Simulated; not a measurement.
YAu: convergence with smearing width

Input of the first run (smearing width 0.3 eV); the others differ in this setting and in those tied to it:

File input.yaml:

```yaml
crystal:
  lattice:
    - [3.559, 0.0, 0.0]
    - [0.0, 3.559, 0.0]
    - [0.0, 0.0, 3.559]
  atoms:
    - { symbol: Au, position: [-0.001956, -0.004717, 0.018335] }
    - { symbol: "Y", position: [0.501786, 0.488754, 0.50467] }
hamiltonian:
  xc: pbesol
  pseudopotentials: { kind: paw }
kpoints:
  mp_grid: { grid: [6, 6, 6] }
scf:
  occupations: { method: fermi_dirac, width: 0.3 }
output:
  forces: true
  stress: true
  eigenvalues: true
```

Potentials or basis: built-in PAW.

Run with:

```bash
$ dft run input.yaml --threads 2 --pin off --max-ram 5632MiB --backend cpu --events-out ev --progress --plain --runs-dir out
```

The cell isn't the ideal one: atoms moved at random, drawn with an rms of 0.05 Å.

Hardware: 2 threads of Arm Neoverse V2, on a shared host.

```csv
smearing width,"energy less the tightest run, at zero smearing (meV/atom)",pressure (GPa),largest force (eV/Å),SCF cycles,CPU time (s),peak memory (GiB)
0.3 eV,7.81,-0.18,0.137,6,6.5,0.39
0.2 eV,6.38,-0.35,0.135,6,6.2,0.38
0.15 eV,4.00,-0.40,0.133,6,6.2,0.38
0.1 eV,1.13,-0.43,0.131,6,6.2,0.38
0.05 eV,-0.64,-0.42,0.127,6,6,0.38
0.025 eV,-0.41,-0.41,0.126,6,6.1,0.38
0.01 eV,-0.10,-0.41,0.126,6,6.2,0.38
0.005 eV,0.00,-0.41,0.125,6,6.1,0.38
```

Against the tightest run, the energy stays within 1 meV/atom from 0.05 eV on; the pressure stays within 0.1 GPa from 0.2 eV on; the largest force stays within 0.005 eV/Å from 0.05 eV on. Narrower smearing needs a denser k mesh, so at a fixed mesh the narrowest width isn't the most accurate. The tightest run that finished is the yardstick and may itself not be fully converged.

Caveat, for the tightest run too: the PAW data sets come from PBE, with cores solved anew for the run's functional, which leaves a small shift of forces and pressure. The run has no spin-orbit coupling, so splittings on Au are missing.
